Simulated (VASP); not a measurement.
Crystal: YZn.

```
CELL_PARAMETERS angstrom
3.57867 0.00000 0.00000
0.00000 3.57867 0.00000
0.00000 0.00000 3.57867
ATOMIC_POSITIONS crystal
Y 0.00000 0.00000 0.00000
Zn 0.50000 0.50000 0.50000
```

```yaml
Program: VASP 6.6.1
Task: relaxation of cell and atoms
Functional: PBEsol
Potentials_or_basis: VASP PAW PBE potentials, release 64 (Y_sv, Zn)
Cutoff: 600 eV
k_mesh: 12 × 12 × 12
Occupations: gaussian, width 0.1 eV
Spin: no spin polarisation
```

At the start: pressure -3.0 GPa; volume 22.92 Å³/atom.

Question: How do energy, volume and symmetry change on relaxing?

Answer: Over 5 steps the energy falls by 10.8 meV/atom and the volume is 21.81 Å³/atom (-4.8 %); space group Pm-3m (No. 221, to 0.05 Å).

The path:
```
step  energy change (eV)  largest force (eV/Å)  pressure (GPa)  volume (Å³)
   1              0.0000                0.0000           -2.99        45.83
   2             -0.0201                0.0000            0.87        43.05
   3             -0.0216                0.0000           -0.05        43.60
   4             -0.0216                0.0000            0.08        43.56
   5             -0.0216                0.0000           -0.03        43.63
```

Final structure:
```
Y Zn
1.0
     3.52032    0.00000    0.00000
     0.00000    3.52032    0.00000
     0.00000    0.00000    3.52032
Y Zn
1 1
Direct
  0.00000 0.00000 0.00000
  0.50000 0.50000 0.50000
```

Caveat: the PAW data sets were made with another functional, which shifts forces and pressure a little.

Time and hardware: the PBEsol cell relaxation behind this (2 atoms in its input) needed 2 min on one MPI rank of AMD EPYC 9R45 (Zen 5). Launch command: `mpirun -np 1 vasp_std > vasp.out`. The host was shared with other jobs, which can slow a run.
